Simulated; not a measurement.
Rb2LiGaF6, one structure, two calculations

Cell: a computed structure from the Materials Project (it need not be an observed phase), taken as it stands.

Space group R-3m:H (No. 166); a = 5.9668, c = 29.0364 Å, γ = 120.00°.

```
site  Wyckoff  site symmetry       x       y       z
 Rb1       6c             3m  0.0000  0.0000  0.7171
 Rb3       6c             3m  0.0000  0.0000  0.8724
  Li       6c             3m  0.0000  0.0000  0.4041
 Ga7       3b            -3m  0.0000  0.0000  0.5000
 Ga8       3a            -3m  0.0000  0.0000  0.0000
  F9      18h             .m  0.3562  0.1781  0.3713
 F15      18h             .m  0.1473  0.2946  0.4594
```

One atom of each set is listed; the run and its k-mesh use a cell of 20 atoms with edges of 10.27, 10.27, 10.27 Å.

First run. Computed with an electronic-structure code: DFT, PBE, plane waves and PAW, scalar-relativistic, 420 eV cutoff, Γ-centred 5×5×5 k-points, Fermi–Dirac smearing 0.02 eV.

| site | V_zz (10²¹ V/m²) | η |
| --- | --- | --- |
| Rb1 | 0.86 | 0.00 |
| Rb3 | 0.62 | 0.00 |
| Li | 0.038 | 0.00 |
| Ga7 | -1.88 | 0.00 |
| Ga8 | 0.74 | 0.00 |
| F9 | 10.14 | 0.01 |
| F15 | 8.36 | 0.20 |

Second run. The same atoms and settings, except that the cutoff is 300 eV.

(1) What does the second run give?

Answers

(1) 

```
site   V_zz     η  change of V_zz
 Rb1   0.84  0.00           -0.02
 Rb3   0.58  0.00           -0.04
  Li  0.037  0.00            0.00
 Ga7  -1.94  0.00           -0.06
 Ga8   0.73  0.00           -0.01
  F9   9.59  0.01           -0.55
 F15   7.89  0.20           -0.47
```

The largest change of V_zz is on F9, from 10.14 to 9.59. In per cent, |V_zz| changes by -7 to -2 on Rb, -1 to +3 on Ga, -6 to -5 on F (all sites that start above 0.5).

Without spin–orbit coupling (the program notes it for Rb) the gradients can shift by some per cent, and by up to a factor of two, as the program warns.

Of two timed runs behind this (inputs of 20 atoms), the shorter needed 35 s of wall time and the longer 53 s, on one thread of Arm Neoverse V1. Launch command: `dft run input.yaml --threads 1 --pin off --max-ram 2560MiB --backend cpu --events-out ev --progress --plain --runs-dir out`. The hosts were shared, so the times are rough. The program was a development build.
